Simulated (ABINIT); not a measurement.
Runs of ABINIT 10.8.3 (patched build) on ZrS. The structure is cubic, space group Fm-3m (No. 225). Conventional cell: a = 5.250 Å, b = 5.250 Å, c = 5.250 Å, α = 90.00°, β = 90.00°, γ = 90.00°. Around Zr (site symmetry m-3m) lie 6 S at 2.62 Å. S (site symmetry m-3m) has 6 Zr at 2.62 Å as nearest neighbours. 

```tsv
task	level	potentials or basis	spin	k mesh	cutoff (eV)	fine-grid cutoff	mesh quality	gap on the mesh (eV)	pressure (GPa)	V0 of scaled cells (Å³/atom)	B0 (GPa)
equation of state	HCTH407	JTH PAW PBE v2.0	off	9 × 9 × 9	544	1088.46 eV	not flagged	-	-	17.74	123
single point	PBEsol	JTH PAW PBE v2.0	off	12 × 12 × 12	544	1088.46 eV	not flagged	none	-6.7	-	-
equation of state	BLYP+D3	JTH PAW PBE v2.0	off	9 × 9 × 9	544	1088.46 eV	not flagged	-	-	(c)	126
single point	PBE	JTH PAW PBE v2.0	off	4 × 4 × 4	544	1088.46 eV	coarse	none	-2.3	-	-
single point	r2SCAN	JTH PAW PBE v2.0	off	4 × 4 × 4	653	1251.72 eV	coarse	none	-2.5	-	-
band structure	LDA-PZ	JTH PAW LDA v2.0	off	9 × 9 × 9	544	1088.46 eV	not flagged	none	-9.2	-	-
band structure	BP86	JTH PAW PBE v2.0	SOC, no magnetisation	9 × 9 × 9	544	1088.46 eV	not flagged	none	(a)	-	-
band structure	LDA-PZ	JTH PAW LDA v2.0	SOC, no magnetisation	9 × 9 × 9	544	1088.46 eV	not flagged	none	-9.2	-	-
single point	r2SCAN	JTH PAW PBE v2.0	off	12 × 12 × 12	653	1251.72 eV	not flagged	none	-2.1	-	-
equation of state	BLYP+D2	JTH PAW PBE v2.0	off	9 × 9 × 9	544	1088.46 eV	not flagged	-	-	17.70	142
single point	PBEsol	JTH PAW PBE v2.0	off	4 × 4 × 4	544	1088.46 eV	coarse	none	-7.0	-	-
equation of state	PBE+D2	JTH PAW PBE v2.0	off	9 × 9 × 9	544	1088.46 eV	not flagged	-	-	(b)	153
```

Alike in all rows: cell as given; smearing fermi-dirac 0.05 eV.

Problem. Estimate the missing entries.

Solution. (a) -0.8; (b) 17.18; (c) 18.13.

Caveats: some runs use coarse meshes; the PAW data sets were made with another functional, which shifts forces and pressure a little (some runs); pressures at fixed basis lie under the slope of the energies (some runs).

A k mesh can miss the band edges, and rows without SOC leave out spin-orbit coupling on Zr.

A gap of «none» marks a metal or a gap under the smearing width.

Timing: 12 timed runs behind this (inputs of 2 atoms) took 6.1 s to 4.3 min of wall time each (median 1.8 min), on one thread of Arm Neoverse V1. Among them: PBE single point, 6.1 s; LDA-PZ band structure, 41 s; PBE+D2 equation of state, 1.7 min; BLYP+D2 equation of state, 2 min; HCTH407 equation of state, 2.5 min; LDA-PZ band structure with spin-orbit coupling, 4.3 min. Launch command: `abinit run.abi > log 2>&1`. This isn't a like-for-like benchmark. The hosts were shared with other jobs.
